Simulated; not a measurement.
**Li2Se: the effect of functional**

The system is Li2Se.

```xyz
3
Lattice="0.0000 3.0420 3.0420 3.0420 0.0000 3.0420 3.0420 3.0420 0.0000" Properties=species:S:1:pos:R:3 pbc="T T T"
Se    0.0000    0.0000    0.0000
Li    4.5630    4.5630    4.5630
Li    1.5210    1.5210    1.5210
```

The cell isn't the ideal one: volume scaled by 1.04.

Alike in all runs:

- Program: an electronic-structure code
- Task: single point
- Potentials or basis: all-electron LAPW, scalar-relativistic
- Cutoff: 145 eV (chosen from the basis error)
- Basis error allowed: 0.002 eV/atom
- k mesh: 8 × 8 × 8
- Occupations: fermi-dirac, width 0.05 eV
- Spin: no spin polarisation

```csv
functional,gap on the mesh (eV),pressure (GPa)
LDA,2.84,-3.6
PBEsol,?,?
r2SCAN,3.51,-1.6
```

Problem. What does the run with functional PBEsol give?

Solution. gap on the mesh 2.87 eV; pressure -2.1 GPa.

A k mesh can miss the band edges.

Cost: 3 timed runs behind this (inputs of 3 atoms) took 1.9 to 2.7 s of wall time each, on 2 threads of Arm Neoverse V1 or Arm Neoverse V2. The hosts were shared, and the program was a development build.
